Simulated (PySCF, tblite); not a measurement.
# C5H5N: vibronic structure

Aim: compute the vibronic structure of C5H5N (`c1ccncc1`).

Computed with tblite 0.8.0 and PySCF 2.14.0 and routines of our own; the level stands in each step. Atoms count from 0.

**Experimental background.**

Pyridine, C₅H₅N: measured properties of the free molecule

Energy-resolved positron annihilation on the gas gives a positron-molecule binding energy of 186 ± 5 meV [1]. It is read from the downshift of the C–H stretch resonance, which appears as a single prominent, well-resolved peak near 0.19 eV, with a broad, fairly flat region of enhanced annihilation below it [1].

The other values are compiled ones from reference works and serve as general checks rather than fine tests.

For removal of an electron, the first ionization energy is listed as 9.26 eV [4] and 9.30 eV [5]. Both lie close to the adiabatic threshold, so they are best compared with the energy difference between the relaxed cation and the relaxed neutral molecule; a vertical ionization energy is higher by a few tenths of an eV. For electron attachment, the vertical affinity is −0.60 eV [5]: the anion is a short-lived resonance that lies above the neutral molecule and a free electron, not a bound state.

Among electric properties, the dipole moment is given as 2.19 D in two reference works [2, 3], and the positron study quotes the same figure [1]. The mean polarisability is 9.5 Å³ at 298 K in one compilation [2]; another gives 9.20 Å³ [6], an older electronic value that probably comes from solution data.

Nuclear quadrupole coupling probes the electric field gradient at nitrogen. The largest principal component of the ¹⁴N coupling, eQq/h, is −4.88 ± 0.04 MHz, with an asymmetry parameter of 0.405 ± 0.005 in magnitude [8]. These are older gas-phase values; later microwave work gives a coupling slightly larger in magnitude.

Structural data give a ring C–N bond length of 1.33 Å and a C–N–C angle of 117° [7]. Both are rounded, and the bond length is slightly short against microwave structures, so it should not be used to test differences of about 0.01 Å.

Sources

[1] "Positron annihilation and binding in aromatic and other ring molecules" (2023, arXiv:2312.02779)
[2] a printed reference work, on solvent effects in anion coordination chemistry
[3] a printed reference work, on electric dipole moments of organic molecules
[4] a printed reference work, on atmospheric pressure photoionization in mass spectrometry
[5] a printed reference work, on absolute electronegativity and hardness of atoms and ligands
[6] a printed reference work, on dielectric and polar properties of organic molecules
[7] a printed reference work, on structures of covalent nitrogen compounds and metal amides
[8] a printed reference work, on nuclear quadrupole coupling constants of molecules

The runs below aren't set against these values.

## 1. The system as given

11 atoms, charge 0, multiplicity 1; geometry from: force field or distance geometry start.

## 2. Optimising the geometry with GFN2-xTB

What the job is given:

```
{"job": {"kind": "relax", "xc": "GFN2-xTB", "basis": "xTB"}, "charge": 0, "multiplicity": 1}
C      0.108400     1.165900    -0.021300
C      1.235500     0.387400    -0.005000
C      1.117500    -1.001900     0.030000
N     -0.111000    -1.558200     0.015000
C     -1.243000    -0.844900     0.006900
C     -1.130400     0.530300    -0.025100
H      0.109300     2.241200    -0.042100
H      2.200300     0.883500     0.010700
H      2.014500    -1.571500     0.046900
H     -2.220000    -1.316600     0.001600
H     -2.075700     1.087500    -0.043500
```

Run with:

```bash
$ OMP_NUM_THREADS=1 python excited_run.py task.json out
```

One launch serves the whole session: the jobs run in the order shown.

Standard output:

```text
step      E/eV     max force
  0    -439.22134    2.648
  1    -439.34985    0.976
  2    -439.39505    0.844
  3    -439.44159    0.465
  4    -439.45005    0.333
  5    -439.45937    0.277
  6    -439.46330    0.178
  7    -439.46556    0.135
  8    -439.46622    0.083
  9    -439.46652    0.046
 10    -439.46666    0.034
 11    -439.46674    0.026
 12    -439.46678    0.019
 13    -439.46680    0.015
 14    -439.46682    0.010
```

Step by step:

| step | energy from step 0 (eV) | largest force (eV/Å) |
| --- | --- | --- |
| 0 | 0.0000 | 2.6477 |
| 1 | -0.1285 | 0.9762 |
| 2 | -0.1737 | 0.8436 |
| 3 | -0.2203 | 0.4655 |
| 4 | -0.2287 | 0.3335 |
| 5 | -0.2380 | 0.2770 |
| 6 | -0.2420 | 0.1785 |
| 7 | -0.2442 | 0.1348 |
| 8 | -0.2449 | 0.0833 |
| 9 | -0.2452 | 0.0455 |
| 10 | -0.2453 | 0.0336 |
| 11 | -0.2454 | 0.0255 |
| 12 | -0.2454 | 0.0194 |
| 13 | -0.2455 | 0.0151 |
| 14 | -0.2455 | 0.0095 |

Distances of close pairs at the start and the end, largest changes first:

| bond | before (Å) | after (Å) | change (Å) |
| --- | --- | --- | --- |
| C2–N3 | 1.349 | 1.322 | -0.027 |
| C2–H8 | 1.063 | 1.082 | +0.020 |
| C5–H10 | 1.097 | 1.079 | -0.018 |
| N3–C4 | 1.338 | 1.322 | -0.016 |
| C0–C1 | 1.370 | 1.386 | +0.016 |
| C1–C2 | 1.395 | 1.387 | -0.008 |
| C4–C5 | 1.380 | 1.387 | +0.007 |
| C0–C5 | 1.392 | 1.386 | -0.006 |

The final coordinates are the input of the step that follows.

## 3. Vibrational analysis with GFN2-xTB

What the job is given:

```
{"job": {"kind": "ir", "xc": "GFN2-xTB", "basis": "xTB"}, "charge": 0, "multiplicity": 1}
C      0.072246     1.185626    -0.023287
C      1.219518     0.408630     0.003071
C      1.077055    -0.970698     0.025259
N     -0.095001    -1.581335     0.024171
C     -1.185172    -0.834552     0.000678
C     -1.160378     0.552002    -0.024265
H      0.137280     2.264355    -0.042348
H      2.199883     0.859715     0.006690
H      1.941492    -1.621703     0.045298
H     -2.122020    -1.377002     0.002312
H     -2.079479     1.117633    -0.043542
```

Standard output:

```text
mode    cm-1     km/mol
  1     326.5      0.01
  2     375.9      3.49
  3     581.3      3.88
  4     616.9      0.59
  5     687.4     16.34
  6     720.6      6.57
  7     892.2      0.00
  8     912.7      0.57
  9     925.8      0.02
 10     937.4      0.03
 11     986.2     11.92
 12    1081.2      1.05
 13    1098.6      1.03
 14    1101.5      3.50
 15    1165.4      0.00
 16    1208.1      2.06
 17    1275.3      1.48
 18    1284.3      1.46
 19    1409.8      7.29
 20    1450.2      7.02
 21    1574.4      9.05
 22    1582.9     45.38
 23    3054.4     28.56
 24    3056.6     31.36
 25    3069.0     21.49
 26    3089.5     66.11
 27    3093.2     26.52
```

The strongest bands and the atoms that carry them (share of the mass-weighted mode):

| cm⁻¹ | km/mol | atoms |
| --- | --- | --- |
| 687 | 16.3 | N3 16 %, C1 14 %, C5 14 %, H8 11 % |
| 986 | 11.9 | N3 23 %, C0 15 %, C5 15 %, C1 15 % |
| 1583 | 45.4 | C2 22 %, C4 22 %, C1 20 %, C5 20 % |
| 3054 | 28.6 | H9 90 % |
| 3057 | 31.4 | H8 90 % |
| 3069 | 21.5 | H6 79 % |
| 3090 | 66.1 | H10 67 %, H7 22 % |
| 3093 | 26.5 | H7 62 %, H10 16 %, H6 12 % |

## 4. Vibronic structure: TDDFT B3LYP/def2-SVPD

The job, as its differences from that of step 3:

```diff
@@ -1,2 +1,2 @@
-{"job": {"kind": "ir", "xc": "GFN2-xTB", "basis": "xTB"}, "charge": 0, "multiplicity": 1}
+{"job": {"kind": "vib", "xc": "B3LYP", "basis": "def2-SVPD", "tda": false}, "charge": 0, "multiplicity": 1}
 C      0.072246     1.185626    -0.023287
```

Level: TDDFT B3LYP/def2-SVPD vertical-gradient vibronic structure (displaced harmonic oscillators, Condon), gas phase.

Standard output:

```text
final grid: 43384 points
cycle   1  E = -248.0876282914  dE =  9.652e-01  |g| = 3.222e-01  |ddm| = 8.739e+00
cycle   2  E = -248.0761069225  dE =  1.152e-02  |g| = 4.085e-01  |ddm| = 4.783e+00
cycle   3  E = -248.1160362620  dE = -3.993e-02  |g| = 7.992e-02  |ddm| = 2.923e+00
cycle   4  E = -248.1170660049  dE = -1.030e-03  |g| = 3.889e-02  |ddm| = 4.161e-01
cycle   5  E = -248.1174287068  dE = -3.627e-04  |g| = 1.021e-02  |ddm| = 2.671e-01
cycle   6  E = -248.1174549974  dE = -2.629e-05  |g| = 4.085e-03  |ddm| = 4.582e-02
cycle   7  E = -248.1174593124  dE = -4.315e-06  |g| = 2.610e-04  |ddm| = 1.363e-02
cycle   8  E = -248.1174593238  dE = -1.146e-08  |g| = 1.716e-04  |ddm| = 1.014e-03
cycle   9  E = -248.1174593307  dE = -6.881e-09  |g| = 2.098e-05  |ddm| = 3.142e-04
cycle  10  E = -248.1174593308  dE = -1.010e-10  |g| = 4.847e-06  |ddm| = 1.563e-04
converged SCF energy = -248.1174593308

Singlet excitations (eV, f): 4.765 (0.0038)  5.016 (0.0000)  5.624 (0.0360)  6.403 (0.0204)  6.911 (0.0009)  7.174 (0.0000)

State S1  4.7646 eV  f = 0.00380  H->L 0.99
  relaxed dipole 0.588 D, largest gradient of the excitation energy 0.0551 Eh/bohr
  mode    cm-1        S   lambda/meV  Raman
   11    986.2    1.4371     175.7   1.000
    3    581.3    1.5573     112.2   0.377
   16   1208.1    0.3867      57.9   0.404
   12   1081.2    0.1489      20.0   0.125
   14   1101.5    0.0712       9.7   0.062
   22   1582.9    0.0425       8.3   0.076
  reorganisation energy 0.3855 eV, total S 3.648, 0-0 4.3791 eV
  absorption maximum 4.647 eV, width 0.476 eV

State S3  5.6241 eV  f = 0.03595  H-1->L 0.73, H-2->L+1 0.26
  relaxed dipole 1.964 D, largest gradient of the excitation energy 0.0457 Eh/bohr
  mode    cm-1        S   lambda/meV  Raman
   12   1081.2    0.9058     121.4   1.000
    3    581.3    0.4092      29.5   0.131
   16   1208.1    0.0166       2.5   0.023
   22   1582.9    0.0054       1.1   0.013
  reorganisation energy 0.1570 eV, total S 1.346, 0-0 5.4671 eV
  absorption maximum 5.603 eV, width 0.292 eV

State S4  6.4032 eV  f = 0.02036  H-1->L+1 0.65, H-2->L 0.33
  relaxed dipole 2.378 D, largest gradient of the excitation energy 0.0418 Eh/bohr
  mode    cm-1        S   lambda/meV  Raman
   12   1081.2    0.9345     125.3   1.000
   22   1582.9    0.1522      29.9   0.349
    3    581.3    0.0509       3.7   0.016
   14   1101.5    0.0241       3.3   0.027
  reorganisation energy 0.1645 eV, total S 1.170, 0-0 6.2388 eV
  absorption maximum 6.239 eV, width 0.172 eV

State T1  4.1056 eV  f = 0.00000  H->L 0.97
  relaxed dipole 0.697 D, largest gradient of the excitation energy 0.0619 Eh/bohr
  mode    cm-1        S   lambda/meV  Raman
   11    986.2    1.2987     158.8   1.000
    3    581.3    1.1508      82.9   0.308
   16   1208.1    0.3663      54.9   0.423
   12   1081.2    0.1473      19.7   0.136
   22   1582.9    0.0947      18.6   0.188
   20   1450.2    0.0144       2.6   0.024
   14   1101.5    0.0136       1.9   0.013
  reorganisation energy 0.3414 eV, total S 3.091, 0-0 3.7643 eV
  absorption maximum 4.028 eV, width 0.460 eV
```

Run time: 34 s. Hardware: 1 thread of Arm Neoverse V1, shared host; peak memory 0.73 GiB.

Orbitals, density, ELF and potential are computed afterwards from the orbital file.

Frontier orbitals at B3LYP/def2-SVPD, with the share of their density that lies nearest to each atom:

| orbital | energy (eV) | lies on |
| --- | --- | --- |
| HOMO | -7.12 | N3 66 % |
| LUMO | -1.04 | C0 24 %; N3 24 %; 4 C atoms about 9 % each |

ELF in a plane through or near 11 of the atoms.

Values, 10 rows by 14 columns:
```
0.00 0.00 0.00 0.00 0.00 0.00 0.00 0.00 0.00 0.00 0.00 0.00 0.00 0.00
0.00 0.00 0.00 0.00 0.00 0.00 0.02 0.05 0.00 0.00 0.00 0.00 0.00 0.00
0.00 0.00 0.00 0.00 0.00 0.07 0.98 0.99 0.52 0.00 0.00 0.00 0.00 0.00
0.00 0.00 0.28 0.93 0.79 0.07 0.80 0.95 0.23 0.21 0.94 0.78 0.00 0.00
0.00 0.00 0.72 0.99 0.99 0.30 0.91 0.48 0.37 0.63 1.00 0.96 0.05 0.00
0.00 0.00 0.00 0.02 0.33 0.92 0.45 0.09 0.89 0.83 0.09 0.01 0.00 0.00
0.00 0.00 0.42 0.97 0.99 0.27 0.89 0.65 0.37 0.76 1.00 0.86 0.01 0.00
0.00 0.00 0.23 0.97 0.91 0.07 0.85 0.95 0.19 0.30 0.97 0.80 0.00 0.00
0.00 0.00 0.00 0.00 0.00 0.01 0.52 0.68 0.10 0.00 0.00 0.00 0.00 0.00
0.00 0.00 0.00 0.00 0.00 0.00 0.00 0.00 0.00 0.00 0.00 0.00 0.00 0.00
```
The map spans 9.5 Å across and 9.7 Å up, centred on the molecule. Atoms in the plane (x, y in Å): C0 (0.0, 1.2), C1 (-1.2, 0.5), C2 (-1.1, -0.9), N3 (0.0, -1.6), C4 (1.1, -0.9), C5 (1.2, 0.5), H6 (0.0, 2.3), H7 (-2.1, 1.0), H8 (-2.0, -1.5), H9 (2.0, -1.5), H10 (2.1, 1.0).

On the surface of density 0.002 e/bohr³ the electrostatic potential runs, from the 1st to the 99th percentile, from -1.72 V near N3 to 1.05 V near H6.

## 5. Summary of results

| quantity | value |
| --- | --- |
| strongest single infrared mode (GFN2-xTB) | 3090 cm⁻¹, 66 km/mol |
| zero-point energy (GFN2-xTB) | 53.7 kcal/mol |
| S1: vertical, reorganisation, 0-0, total S (step 4, TDDFT B3LYP/def2-SVPD, modes from GFN2-xTB) | 4.76, 0.39, 4.38 eV; 3.6 |
| S3: vertical, reorganisation, 0-0, total S (step 4, TDDFT B3LYP/def2-SVPD, modes from GFN2-xTB) | 5.62, 0.16, 5.47 eV; 1.3 |
| S4: vertical, reorganisation, 0-0, total S (step 4, TDDFT B3LYP/def2-SVPD, modes from GFN2-xTB) | 6.40, 0.16, 6.24 eV; 1.2 |
| surface potential, 1st and 99th percentile | -1.72 V and 1.05 V |

All 27 modes are real, so the xTB geometry is a minimum. GFN2-xTB is a fitted tight-binding method: band positions and strengths are rough. Its intensities can rank the bands wrongly. The vibronic model keeps the ground-state modes (from xTB) and shifts them along the gradient alone, so it can miss much of the relaxation that a full optimisation finds. At B3LYP/def2-SVPD, counted by nearest atom on the grid, the HOMO lies on N3 66 %, the LUMO on C0 24 %; N3 24 %.
